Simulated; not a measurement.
ZrCu: what symmetry allows forces and stress to be

```xyz
2
Lattice="3.3628 0.1952 0.1952 0.1952 3.3628 0.1952 0.1952 0.1952 3.3628" Properties=species:S:1:pos:R:3 pbc="T T T"
Zr    1.8366    1.8366    1.8366
Cu    0.0400    0.0400    0.0400
```

Method: DFT PBEsol, scalar-relativistic, plane waves, PAW.

Settings: cutoff 420 eV, Γ-centred mesh 12×12×12 on the computed 2-atom cell, Gaussian smearing of 0.10 eV; no spin polarisation.

This distorted cell has space group R3m, with 6 operations.

Task: Without a calculation: in which directions can each atom feel a force?

Result: A force must be left unchanged by every operation that keeps its atom in place, so it lies in the space that those operations leave fixed. Atoms that the group maps onto each other feel forces of one size.
| atom | site symmetry | operations at the site | equivalent to atom | allowed force (Cartesian) |
| --- | --- | --- | --- | --- |
| Zr1 | 3m | 6 | 1 | along (0.58, 0.58, 0.58) |
| Cu2 | 3m | 6 | 2 | along (0.58, 0.58, 0.58) |

That leaves 2 independent force components of 6, tied by 1 condition that the forces sum to zero, so 1 remains. A relaxation in this cell that keeps the symmetry moves the atoms in these directions alone.

Task: And the stress tensor?

Result: It must be invariant under the point group, which leaves 2 independent components: xx = yy, xx = zz, yy = zz, yz = xz, yz = xy, xz = xy.

Task: Do the computed values obey this?

Result: Yes. Forces (eV/Å):
```
Zr1  0.112  0.112  0.112
Cu2 -0.112 -0.112 -0.112
```

Stress (GPa, compression positive, xx yy zz yz xz xy): -10.24 -10.24 -10.24 -2.23 -2.23 -2.23. The program imposes the same operations on density, forces and stress, so this confirms the analysis and is no independent test of the calculation.

Timing: the PBEsol single point behind this (2 atoms in its input) took 13 s of wall time on one thread (processor not recorded). Command: `dft run input.yaml --threads 1 --pin off --max-ram 1331MiB --backend cpu --events-out ev --progress --plain --runs-dir out`. The program was a development build.
